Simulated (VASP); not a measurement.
Input of a VASP 6.6.1 run:

Contents of INCAR:

```
SYSTEM = EuO
PREC = Accurate
ENCUT = 520
EDIFF = 1E-7
ISMEAR = -1
SIGMA = 0.05
LREAL = .FALSE.
LASPH = .TRUE.
NELM = 120
ALGO = Normal
ISIF = 2
LWAVE = .FALSE.
LCHARG = .FALSE.
ISPIN = 2
MAGMOM = 8.5 0
LORBIT = 11
LMAXMIX = 6
GGA = PE
```

Contents of KPOINTS:

```
Automatic mesh
0
G
  9 9 9
  0 0 0
```

Contents of POSCAR:

```
EuO
1.0
    0.0000000000      2.5719500000      2.5719500000
    2.5719500000      0.0000000000      2.5719500000
    2.5719500000      2.5719500000      0.0000000000
Eu O
1 1
Direct
    0.0000000000      0.0000000000      0.0000000000
    0.5000000000      0.5000000000      0.5000000000
```

Potentials or basis: VASP PAW PBE potentials, release 64 (Eu, O).

Run with:

```sh
$ cat potpaw_PBE.64/Eu/POTCAR potpaw_PBE.64/O/POTCAR > POTCAR
$ mpirun -np 1 vasp_std > vasp.out
```

**Question.** Estimate the net moment.

**Answer.** 6.97 μB per cell.

**Question.** Estimate the site moments.

**Answer.** Eu +6.59; O -0.10 μB.

**Question.** What does it give for the band gap on the k mesh?

**Answer.** None (metal or under the smearing width).

**Question.** Predict the pressure.

**Answer.** -4.5 GPa.

Caveat: spin-orbit coupling is left out, which moves the levels of the heavy elements; a cell with one magnetic atom can't hold antiferromagnetic order, which such compounds often take; without U or exact exchange the f levels are misplaced, which can close gaps and shift moments and volumes. The state reached can hang on the start; a lower one may exist.

The gap isn't set beside the measured one, since this odd mesh misses points on the zone boundary.

The PBE single point behind this (2 atoms in its input) needed 1.8 min of wall time on one MPI rank of Intel Xeon Platinum 8375C (Ice Lake). The host was shared with other jobs.
